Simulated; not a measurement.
A relaxation computed with an electronic-structure code, from input to last step.

```yaml
crystal:
  lattice:
    - [5.1383393208, 0.0, 0.0]
    - [-2.5691696604, 4.4499323851, 0.0]
    - [0.0, 0.0, 5.1945433]
  atoms:
    - { symbol: K, position: [0.33333333, 0.66666667, 0.77823773] }
    - { symbol: K, position: [0.66666667, 0.33333333, 0.22176227] }
    - { symbol: Pt, position: [0.0, 0.0, 0.5] }
    - { symbol: C, position: [0.0, 0.0, 0.87788653] }
    - { symbol: C, position: [0.0, 0.0, 0.12211347] }
basis:
  ecutwfc: 420
kpoints:
  mp_grid: { grid: [6, 6, 6] }
hamiltonian:
  xc: pbe
  dispersion: d3bj
scf:
  occupations: { method: gaussian, width: 0.02 }
output:
  forces: true
  stress: true
  eigenvalues: true
  write_density: true
  write_potential: true
  elf: true
  volumetric_format: npy
relax:
  adjacent_minimum: "off"
  f_tol: 0.02
  max_steps: 70
  cell: { stress_tol: 0.1 }
```

```bash
dft run input.yaml --threads 2 --pin off --max-ram 5120MiB --backend cpu --events-out ev --progress --plain --runs-dir out
```

The calculation used an electronic-structure code, DFT PBE+D3(BJ), scalar-relativistic, plane waves, PAW.

Of 4 frames 4 are shown, positions in Å and forces in eV/Å; the SCF threshold varies from step to step. Steps run on the plane waves of an earlier cell, with a Pulay correction in the pressure. The basis is chosen afresh for the last frame, the zero of the energies, and can be on the way; energy and pressure step there, also at an unchanged geometry.

```xyz
5
Lattice="5.1383 0.0000 0.0000 -2.5692 4.4499 0.0000 0.0000 0.0000 5.1945" Properties=species:S:1:pos:R:3:forces:R:3 pbc="T T T" step=1 free_energy_over_end_meV_per_atom=1.11 pressure_GPa=0.08
K     0.0000    2.9666    4.0426    0.0000    0.0000   -0.0020
K     2.5692    1.4833    1.1520    0.0000    0.0000    0.0020
Pt    0.0000    0.0000    2.5973    0.0000    0.0000    0.0000
C     0.0000    0.0000    4.5602    0.0000    0.0000   -0.1220
C     0.0000    0.0000    0.6343    0.0000    0.0000    0.1220
5
Lattice="5.0981 0.0000 0.0000 -2.5490 4.4151 0.0000 0.0000 0.0000 5.2108" Properties=species:S:1:pos:R:3:forces:R:3 pbc="T T T" step=2 free_energy_over_end_meV_per_atom=-0.14 pressure_GPa=0.00
K     0.0000    2.9434    4.0558    0.0000    0.0000    0.0020
K     2.5490    1.4717    1.1550    0.0000    0.0000   -0.0020
Pt    0.0000    0.0000    2.6054    0.0000    0.0000    0.0000
C     0.0000    0.0000    4.5749    0.0000    0.0000    0.0490
C     0.0000    0.0000    0.6359    0.0000    0.0000   -0.0490
5
Lattice="5.0907 0.0000 0.0000 -2.5453 4.4087 0.0000 0.0000 0.0000 5.2145" Properties=species:S:1:pos:R:3:forces:R:3 pbc="T T T" step=3 free_energy_over_end_meV_per_atom=-0.20 pressure_GPa=-0.01
K     0.0000    2.9391    4.0612    0.0000    0.0000   -0.0010
K     2.5453    1.4695    1.1532    0.0000    0.0000    0.0010
Pt    0.0000    0.0000    2.6072    0.0000    0.0000    0.0000
C     0.0000    0.0000    4.5787    0.0000    0.0000    0.0180
C     0.0000    0.0000    0.6358    0.0000    0.0000   -0.0180
5
Lattice="5.0907 0.0000 0.0000 -2.5453 4.4087 0.0000 0.0000 0.0000 5.2145" Properties=species:S:1:pos:R:3:forces:R:3 pbc="T T T" step=4 free_energy_over_end_meV_per_atom=0.00 pressure_GPa=-0.02
K     0.0000    2.9391    4.0612    0.0000    0.0000   -0.0010
K     2.5453    1.4695    1.1532    0.0000    0.0000    0.0010
Pt    0.0000    0.0000    2.6072    0.0000    0.0000    0.0000
C     0.0000    0.0000    4.5787    0.0000    0.0000    0.0170
C     0.0000    0.0000    0.6358    0.0000    0.0000   -0.0170
```

The run took 14 s on 2 threads of Arm Neoverse V1, with other jobs on the host, peak memory 0.44 GiB.

Spin–orbit coupling is left out, which can shift energies with elements as heavy as these.